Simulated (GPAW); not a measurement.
Runs of GPAW 26.7.0 on WC (Qusongite). Symmetry: P-6m2, No. 187, hexagonal system. The conventional cell has a = 2.907 Å, b = 2.907 Å, c = 2.837 Å, α = 90.00°, β = 90.00°, γ = 120.00°. W (site symmetry -6m2) is surrounded by 6 C at 2.20 Å. C (site symmetry -6m2) has 6 W at 2.20 Å as nearest neighbours. 

```csv
task,level,potentials or basis,U,cell,k mesh,cutoff (eV),smearing,maxiter,optimizer,fmax,max steps,data set,mesh quality,gap on the mesh (eV),pressure (GPa),relaxed volume (Å³/atom)
single point,LDA+U,"the program's PAW data sets (release 1.2.1) made for this functional, pw",W d U = 5.3 eV,as given,8 × 8 × 8,600,fermi-dirac 0.05 eV,120,-,-,-,-,not flagged,none,(a),-
relaxation of cell and atoms,PBEsol+D4,"PAW data sets generated in the run's folder for this functional, pw",-,relaxed,9 × 9 × 8,800,fermi-dirac 0.05 eV,150,BFGS,0.02 eV/Å,60,-,not flagged,none,0.1,10.17
relaxation of cell and atoms,PBEsol+D3(BJ),"PAW data sets generated in the run's folder for this functional, pw",-,relaxed,10 × 10 × 9,800,fermi-dirac 0.05 eV,150,FIRE,0.02 eV/Å,100,-,not flagged,none,-0.1,(b)
relaxation of cell and atoms,WC,"PAW data sets generated in the run's folder for this functional, pw",-,relaxed,7 × 7 × 7,800,fermi-dirac 0.05 eV,150,BFGS,0.05 eV/Å,60,-,not flagged,none,0.0,10.32
single point,PBE,"GPAW PAW data sets (gpaw-data 1.2.1), pw",-,as given,10 × 10 × 9,800,gaussian 0.017 eV,150,-,-,-,-,not flagged,none,5.4,-
relaxation of cell and atoms,PBEsol+D3(BJ)+ATM,"PAW data sets generated in the run's folder for this functional, pw",-,relaxed,9 × 9 × 8,800,fermi-dirac 0.05 eV,150,BFGS,0.02 eV/Å,60,-,not flagged,none,0.0,10.14
electron localisation function,PBE,"GPAW PAW data sets (gpaw-data 1.2.1), other valence, pw",-,as given,5 × 5 × 5,680,fermi-dirac 0.01 eV,150,-,-,-,W 6,coarse,none,17.4,-
electron localisation function,LDA,"the program's PAW data sets (release 1.2.1) made for this functional, pw",-,as given,5 × 5 × 5,680,fermi-dirac 0.01 eV,150,-,-,-,-,coarse,none,-11.1,-
```

Alike in all rows: no spin polarisation.

**Question.** Estimate the missing entries.

**Answer.** (a) -5.8; (b) 10.10.

Caveats: some runs use coarse meshes; the real-space grid changes only in steps as the cell moves (some runs); the cutoff is short for stress and forces, so pressures can be off by a GPa or more (some runs); pairwise dispersion overbinds metals, which lowers pressure and volume (some runs); U without spin polarisation on a metal has little footing (some runs); the U is typed as a test and isn't derived for this compound (some runs); so large a pressure means that the cell lies far from this level's equilibrium, or that cutoff or potentials fall short (some runs).

A k mesh can miss the band edges, and the runs leave out spin-orbit coupling on W.

A gap of «none» marks a metal or a gap under the smearing width.

Not every run made on this cell is shown here.

Run times: 8 timed runs behind this (inputs of 2 atoms) took 6 to 99 s of wall time each (median 40 s), on one thread of various Arm Neoverse processors. Of these: LDA+U single point, 13 s; PBE single point, 24 s; WC cell relaxation, 56 s; PBEsol+D3(BJ) cell relaxation, 96 s; PBEsol+D4 cell relaxation, 99 s. This isn't a like-for-like benchmark. The hosts were shared with other jobs.
